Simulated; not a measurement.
NaNiO2:

```
Ni Na O
1.0
     2.66500   -1.43000    0.00000
     2.66500    1.43000    0.00000
    -1.95766    0.00000    5.23600
Ni Na O
1 1 2
Direct
  0.00000 0.00000 0.00000
  0.50000 0.50000 0.50000
  0.72200 0.72200 0.20500
  0.27800 0.27800 0.79500
```

Alike in all runs: program unnamed; functional PBEsol; potentials or basis built-in PAW; cutoff 420 eV (not typed: the program's choice for these potentials); k mesh 11 × 11 × 5; occupations fermi-dirac, width 0.05 eV.

The same cell was started in several ways:

| start | free energy over the lowest (meV/atom) | net moment (μB) | site or absolute moments (μB) | gap |
| --- | --- | --- | --- | --- |
| collinear spin, ferromagnetic start of up to 1 μB | 0.0 | 1.00 | Ni +0.72; Na +0.00; O +0.11 | none (metal or under the smearing width) |
| collinear spin, random start of up to 0.09 μB | 0.0 | -1.00 | Ni -0.72; Na -0.00; O -0.11 | none (metal or under the smearing width) |
| no spin polarisation | 38.0 | - | - | none (metal or under the smearing width) |
| collinear spin, ferromagnetic start of up to 2.5 μB | 0.0 | 1.00 | Ni +0.72; Na +0.00; O +0.11 | none (metal or under the smearing width) |

Allowing spin polarisation gains 38 meV/atom. A still lower state may exist.

Caveats: the cell is far from rest, so the order of the states can change on relaxing; semilocal functionals often make such compounds metallic where correlation or magnetic order opens a gap, which also shifts bond lengths; a cell with one magnetic atom can't hold antiferromagnetic order, which such compounds often take (some runs); forces of over 1 eV/Å show positions far from the minimum, so gaps and moduli don't describe the material at rest (some runs); an odd number of electrons without spin polarisation forces a metal (some runs); a magnetic or distorted state may lie lower (some runs).

Run times: 4 timed runs behind this (PBEsol single point; inputs of 4 atoms) took 2.5 to 7 s of wall time each, on 2 threads of Intel Xeon 6975P-C (Granite Rapids). Launch command: `dft run input.yaml --threads 2 --pin off --max-ram 5632MiB --backend cpu --events-out ev --progress --plain --runs-dir out`. The hosts were shared, so the times are rough. The program was a development build.
